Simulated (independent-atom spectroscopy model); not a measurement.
# Electron backscattering and penetration of Ba₂CaOsO₆

Material: Ba₂CaOsO₆, density 6.835 g/cm³ (from a cell in the Crystallography Open Database). Monte Carlo simulation with 6000 electron tracks, free-atom Dirac elastic cross sections and the Joy-Luo stopping power; no straggling, secondaries or channelling.

Input settings:

```yaml
task: "sem"
elements: ["Ba", "Ca", "Os", "O"]
counts: [2, 1, 1, 6]
density: 6.835   # g/cm^3
beam_energy: [2, 7, 25]   # keV
tilt: 60   # deg
```

Beam tilt 60° from the normal.

```tsv
beam (keV)	backscatter coefficient	mean exit energy / beam energy	depth holding 99 % of tracks (nm)	median deposition depth (nm)	radius holding 90 % of exits (nm)
2	0.50	0.73	38	8.4	24
7	0.54	0.78	240	59	140
25	0.57	0.81	1800	490	1000
```

Run: 1.0 s of CPU time on 1 thread of Intel(R) Xeon(R) Processor @ 2.60GHz (shared host), peak memory 0.87 GiB.
